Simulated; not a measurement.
**Single run: ScCuO2**

The input file (plane waves):

```yaml
crystal:
  lattice:
    - [3.20358852, 0.0, 0.0]
    - [-1.60179426, 2.77438783, 0.0]
    - [0.0, 0.0, 11.25180662]
  atoms:
    - { symbol: Sc, position: [0.0, 0.0, 0.0] }
    - { symbol: Sc, position: [0.0, 0.0, 0.5] }
    - { symbol: O, position: [0.3333, 0.6667, 0.0894] }
    - { symbol: O, position: [0.6666, 0.3333, 0.5894] }
    - { symbol: O, position: [0.3333, 0.6667, 0.4106] }
    - { symbol: O, position: [0.6667, 0.3334, 0.9106] }
    - { symbol: Cu, position: [0.3333, 0.6667, 0.25] }
    - { symbol: Cu, position: [0.6666, 0.3333, 0.75] }
  symmetry: { tolerance: 0.0003 }
kpoints:
  mp_grid: { grid: [6, 6, 2], shift: [0, 0, 0] }
magnetization:
  spin_polarized: false
scf:
  occupations: { method: methfessel_paxton, width: 0.0483 }
  lower_state_search: "off"
hamiltonian:
  pseudopotentials: { kind: paw }
  xc: pbe
  hubbard:
    projectors: all-electron-ortho-atomic
    sites: [{ species: Cu, l: d, u_eff: 3.02 }]
basis:
  ecutwfc: "700 eV"
output:
  forces: true
  stress: true
  eigenvalues: true
  write_density: true
  write_potential: true
  elf: true
  volumetric_format: npy
```

Launch command:

```bash
dft run input.yaml --threads 1 --pin off --max-ram 2560MiB --backend cpu --events-out ev --progress --plain --runs-dir out
```

Origin of the cell: a database entry, scaled a little.

Output (shortened):

```
Warning: the atoms were moved onto the symmetric positions of the space group found under crystal.symmetry.tolerance 3.0e-4 (fractional; no operation is sought that the atoms, as they stand i […]
Sc: projections on atomic orbitals take those of the free atom [Ne] 3s2 3p6 3d1 4s2, of charge +0.00 (hamiltonian.pseudopotentials.projection_atoms); the dataset's partial waves leave at most […]
O: projections on atomic orbitals take those of the free atom [He] 2s2 2p4, of charge +0.00 (hamiltonian.pseudopotentials.projection_atoms); the dataset's partial waves leave at most 1.9e-8 o […]
Cu: projections on atomic orbitals take those of the free atom [Ne] 3s2 3p6 3d10 4s1, of charge +0.00 (hamiltonian.pseudopotentials.projection_atoms); the dataset's partial waves leave at mos […]
Pseudopotentials: kind: paw
Pseudopotential: Sc, paw, valence charge 11, recommended cutoff 420 eV (normal), Sc.paw
Pseudopotential: O, paw, valence charge 6, recommended cutoff 420 eV (normal), O.paw
Pseudopotential: Cu, paw, valence charge 19, recommended cutoff 420 eV (normal), Cu.paw
Functional definition: PBE
  exchange = pbe_x(kappa = kappa, mu = beta*pi^2/3)
  correlation = pbe_c(beta = beta)
Crystal: 8 atoms, lattice volume = 100.006 Å³
[… 12 lines left out …]
Initial density: superposition of atomic densities (chi_scale 0.1, normalization cell, long waves of neutral atoms under a Hubbard term (reshape's long-wave potential 0.14 eV rms, cloud 2.36 Å wide))
Functional: x = pbe(κ = 0.804, μ = 0.219515), c = pbe(β = 0.066725)
SCF iter   1: F=—  HF=-19799.918864 eV  Δρ=5.27e-2  dr2=2.36e0
SCF iter   2: F=—  HF=-19799.803983 eV  S|Δr|=    0.00e0  Δρ=3.84e-2  dr2=1.02e0
SCF iter   3: F=—  HF=-19799.873321 eV  S|Δr|=    0.00e0  Δρ=2.28e-2  dr2=3.72e-1  defer=18
SCF iter   4: F=—  HF=-19799.843668 eV  S|Δr|=    0.00e0  Δρ=1.02e-2  dr2=5.44e-2  defer=18
SCF iter   5: F=—  HF=-19799.848657 eV  S|Δr|=    0.00e0  Δρ=3.32e-3  dr2=1.07e-2  defer=18
SCF iter   6: F=—  HF=-19799.848205 eV  S|Δr|=    0.00e0  Δρ=1.25e-3  dr2=1.20e-3  defer=18
SCF iter   7: F=—  HF=-19799.849198 eV  S|Δr|=    0.00e0  Δρ=5.57e-4  dr2=3.18e-4  defer=18
SCF iter   8: F=—  HF=-19799.849282 eV  S|Δr|=    0.00e0  Δρ=1.65e-4  dr2=1.45e-5  defer=18
SCF iter   9: F=—  HF=-19799.849273 eV  S|Δr|=    0.00e0  Δρ=3.33e-5  dr2=9.13e-7  defer=18
SCF iter  10: F=-19799.849273 eV  HF=-19799.849273 eV  S|Δr|=    0.00e0  Δρ=4.86e-6  dr2=3.17e-8
SCF 1 converged in 10 iterations: F = -19799.849273 eV  dr2 = 3.17e-8
SCF converged after 10 iterations
Stability not checked: this state was not tested for a lower state beside it, because cold or Methfessel-Paxton smearing, or corrected tetrahedra, fill the levels in a way that the test cannot read (fill_not_monotonic; […]
Free energy (F): -19799.849273 eV
Harris-Foulkes:  -19799.849273 eV  (|F-HF|=1.70e-8)
Internal energy: -19799.849273 eV  (E = F + TS)
E sigma→0 (E₀):  -19799.849273 eV
Fermi energy:    10.692498 eV
--- Per-component energies (eV) ---
  E_band       = -1251.851452
  E_kinetic    = 1832.656255
  E_local      = -13144.060881  (includes V_loc(G=0)·N_el)
  E_nonlocal   = 1146.672869
  E_hartree    = 5553.953568
  E_xc         = -685.048370
  E_vxc        = -868.854706  (∫ρ·V_xc dr)
  E_hubbard    = 0.804484  (on-site DFT+U / exact-exchange correction)
  E_vhub       = -27.678384  (the Hubbard potential's part of the band-sum identity)
  E_paw        = -5880.109589  (= ΣΔE_a)
  E_vpaw       = -1298.495276  (= ΣTr[D̂ρ^β])
  E_aug_tail   = 0.001129  (compensation charges beyond the density's cutoff)
  E_ewald      = -8624.718739
  E_smearing   = -0.000000  (= −TS)
  Σ components = -19799.849273   (vs F -19799.849273, Δ=0.00e0)
--- Forces (eV/Å), atoms counted from 1 ---
  atom   1  Sc     0.000000     0.000000    -0.000000
  atom   2  Sc    -0.000000     0.000000     0.000000
  atom   3  O      0.000000    -0.000000    -0.367962
  atom   4  O      0.000000     0.000000    -0.367962
  atom   5  O      0.000000    -0.000000     0.367962
  atom   6  O      0.000000     0.000000     0.367962
  atom   7  Cu     0.000000    -0.000000     0.000000
  atom   8  Cu     0.000000     0.000000     0.000000
  max |Σ_I F_I| component: 5.55e-17 eV/Å
--- Stress (GPa, compression-positive) ---
        4.868150       0.000000       0.000000
        0.000000       4.868150       0.000000
        0.000000       0.000000      12.005247
  P = ⅓ Tr σ = 7.2472 GPa (72.472 kbar)
Occupation matrices written to <dir>
```

The run took 19 s of wall time on 1 CPU thread(s) of a shared host, from the program's own first density.
